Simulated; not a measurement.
## Zr2CN under changes of volume

One of the cells (12.590 Å³/atom); the others are scaled copies at fixed shape and fractional positions:

```
CELL_PARAMETERS angstrom
1.64498 0.94973 5.37262
-1.64498 0.94973 5.37262
0.00000 -1.89946 5.37262
ATOMIC_POSITIONS crystal
Zr 0.25093 0.25093 0.25093
Zr 0.74907 0.74907 0.74907
N 0.50000 0.50000 0.50000
C 0.00000 0.00000 0.00000
```

The cell comes from a database or a generator and needn't be the stable form of this composition.

- Program: an electronic-structure code
- Functional: r2SCAN
- Potentials or basis: built-in PAW
- Cutoff: 500 eV (not typed: the program's choice for these potentials)
- k mesh: 9 × 9 × 9
- Occupations: fermi-dirac, width 0.05 eV
- Spin: no spin polarisation

```tsv
volume (Å³/atom)	energy over the lowest point (meV/atom)	pressure (GPa)	largest force (eV/Å)
11.835	37.66	17.1	0.167
12.087	15.88	10.7	0.103
12.339	?	?	?
12.590	0.00	-0.2	0.013
12.842	4.13	-4.9	0.066
13.094	15.26	-9.1	0.116
13.346	32.71	-13.0	0.163
```

Question: What does the run at 12.339 Å³/atom give?

Answer: Energy over the lowest point 3.64 meV/atom; pressure 5.0 GPa; largest force 0.043 eV/Å.

Worked out: A Birch-Murnaghan fit of order 3 (a polynomial in V^(-2/3)) to the other rows has its minimum at 12.58 Å³/atom with B0 = V·E''(V) = 248 GPa and B' = 4.1 at fixed shape and positions, which overstates the stiffness. It gives 3.64 meV/atom at 12.339 Å³/atom, against the run's 3.64, and -dE/dV = 4.9 GPa, against 5.0.

Energies are extrapolated to zero smearing.

Caveats: the PAW data sets come from PBE, with cores solved anew for the run's functional, which leaves a small shift of forces and pressure.

Timing: 7 timed runs behind this (r2SCAN single point; inputs of 4 atoms) needed 6.6 to 8.6 s of wall time each (median 6.8 s), on 2 threads of Intel Xeon Platinum 8259CL (Skylake/Cascade Lake). Launch command: `dft run input.yaml --threads 2 --pin off --max-ram 5632MiB --backend cpu --events-out ev --progress --plain --runs-dir out`. The hosts were shared, and the program was a development build.
